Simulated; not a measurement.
# Si2W under changes of volume

One of the cells (13.479 Å³/atom); the others are scaled copies at fixed shape and fractional positions:

```xyz
3
Lattice="-1.6069 1.6069 3.9150 1.6069 -1.6069 3.9150 1.6069 1.6069 -3.9150" Properties=species:S:1:pos:R:3 pbc="T T T"
W     0.0000    0.0000    0.0000
Si    0.0000    0.0000    5.2092
Si    0.0000    0.0000    2.6207
```

```yaml
Program: an electronic-structure code
Functional: r2SCAN
Potentials_or_basis: all-electron LAPW, scalar-relativistic
Cutoff: 218 eV (chosen from the basis error)
Basis_error_allowed: 0.002 eV/atom
k_mesh: 12 × 12 × 12
Occupations: fermi-dirac, width 0.05 eV
Spin: no spin polarisation
```

| volume (Å³/atom) | energy over the lowest point (meV/atom) | pressure (GPa) | largest force (eV/Å) |
| --- | --- | --- | --- |
| 12.670 | ? | ? | ? |
| 12.939 | 12.45 | 9.1 | 0.101 |
| 13.209 | 1.88 | 3.6 | 0.037 |
| 13.479 | 0.00 | -1.3 | 0.024 |
| 13.748 | 5.92 | -5.7 | 0.081 |
| 14.018 | 18.86 | -9.6 | 0.136 |
| 14.287 | 38.08 | -13.1 | 0.187 |

What does the run at 12.670 Å³/atom give?

Energy over the lowest point 32.68 meV/atom; pressure 15.1 GPa; largest force 0.169 eV/Å.

Worked out: A Birch-Murnaghan fit of order 3 (a polynomial in V^(-2/3)) to the other rows has its minimum at 13.40 Å³/atom with B0 = V·E''(V) = 237 GPa and B' = 4.2 at fixed shape and positions, which overstates the stiffness. It gives 32.59 meV/atom at 12.670 Å³/atom, against the run's 32.68, and -dE/dV = 15.1 GPa, against 15.1.

Energies are extrapolated to zero smearing.

Timing: 7 timed runs behind this (r2SCAN single point; inputs of 3 atoms) took 28 to 32 s of wall time each (median 31 s), on 2 threads of Arm Neoverse V1. Launch command: `dft run input.yaml --threads 2 --pin off --max-ram 8192MiB --backend cpu --events-out ev --progress --plain --runs-dir out`. The hosts were shared, and the program was a development build.
